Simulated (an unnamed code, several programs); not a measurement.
NiSi3P4 (I-42m) from a database structure, relaxed with r2SCAN in the unnamed code (plane waves, PAW): it is tetragonal, I-42m (No. 121); conventional cell a = 5.170 Å, c = 10.368 Å, 17.32 Å³ an atom. Si is surrounded by 4 P at 2.28 Å; Si is surrounded by 4 P at 2.26 Å; Ni is surrounded by 4 P at 2.15 Å; P is surrounded by 1 Ni at 2.15 Å and 3 Si at 2.26–2.28 Å. The cell was then scaled with its shape and fractional coordinates held, which makes it stiffer than a relaxed compression. No spin polarisation and no zero-point or thermal motion.

```tsv
V (Å³/atom)	E (meV/atom)
16.278	25.67
17.318	0.00
17.837	5.26
18.357	20.08
```

Problem. Pass a cubic E = c₀ + c₁u + c₂u² + c₃u³, with u = V − 17.448 Å³, through these points.

Solution. c₀ = 0.32, c₁ = +5.143, c₂ = 20.292, c₃ = -2.2403 (meV and Å³).

Problem. Where is the minimum, and what bulk modulus follows?

Solution. dE/du = 0 at u = -0.124, so V₀ = 17.32 Å³. B = V₀ d²E/dV² = 17.32 × (2c₂ + 6c₃u) = 17.32 × 42.254 = 732 meV/Å³, and 1 meV/Å³ is 0.16022 GPa: 117 GPa. A third-order Birch-Murnaghan fit to all five points gives 17.32 Å³ and 116 GPa.

Problem. Predict the energy and the pressure at the withheld volume, 16.798 Å³.

Solution. With u = -0.650: E ≈ 6.17 meV and P = −dE/dV ≈ +3.86 GPa. The run gives 6.10 meV and, from its stress, +3.84 GPa.

Run times: 5 of the runs behind this (r2SCAN single point; inputs of 8 atoms) needed 5.1 to 5.8 s of wall time each (median 5.3 s), on 2 threads of AMD EPYC 9R45 (Zen 5). Launch command: `dft run input.yaml --threads 2 --pin off --max-ram 3686MiB --backend cpu --events-out ev --progress --plain --runs-dir out`. The hosts were shared, so the times are rough. The unnamed code was a development build.
